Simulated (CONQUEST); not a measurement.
Runs of CONQUEST 1.3 on TiPbO3. It takes space group Pm-3m (No. 221, cubic). The conventional cell has a = 3.969 Å, b = 3.969 Å, c = 3.969 Å, α = 90.00°, β = 90.00°, γ = 90.00°. Around Pb (site symmetry m-3m) lie 12 O at 2.81 Å. Ti (site symmetry m-3m) has 6 O at 1.98 Å as nearest neighbours. O (site symmetry 4/mmm) has 2 Ti at 1.98 Å as nearest neighbours. Measurements of this composition are mostly on another form, of space group No. 99.

```csv
task,level,potentials or basis,cell,gap on the mesh (eV),pressure (GPa),V0 of scaled cells (Å³/atom),B0 (GPa)
single point,PBE,"PseudoDojo NC PBE, DZP, grid cutoff 150 Ha",as given,(a),1.0,-,-
equation of state,PBEsol,"PseudoDojo NC PBEsol, DZP, grid of 48 × 48 × 48 points",as given,-,-,12.13,194
equation of state,PBE,"PseudoDojo NC PBE, DZ, grid of 48 × 48 × 48 points",as given,-,-,(b),191
single point,PBE,"PseudoDojo NC PBE, DZP, grid cutoff 150 Ha","atoms moved at random, drawn with an rms of 0.05 Å",1.81,1.8,-,-
```

Alike in all rows: no spin polarisation; k mesh 7 × 7 × 7; smearing fermi-dirac 0.05 eV.

Problem. Estimate the missing entries.

Solution. (a) 1.76; (b) 12.43.

Caveats: the basis of atomic orbitals isn't converged, which shifts pressures, moduli and gaps; spin-orbit coupling is left out, which as a rule narrows the gap of such compounds by several tenths of an eV (some runs); an odd mesh through Γ misses points on the zone boundary, where band edges often lie (some runs); the DZP basis gives volumes some 2 % larger than converged bases do, and moduli off by several per cent (some runs); the atomic basis is small (some runs).

A k mesh can miss the band edges, and the runs leave out spin-orbit coupling on Pb.

Wall-clock times: PBE single point (2 runs), 1.9 to 2.2 min each on one thread of AMD EPYC 9R45 (Zen 5); PBEsol equation of state, 18 min on one thread of Intel Xeon 6975P-C (Granite Rapids); PBE equation of state, 32 min on one thread of AMD EPYC (Zen 3). This isn't a like-for-like benchmark. The hosts were shared, so the times are rough.
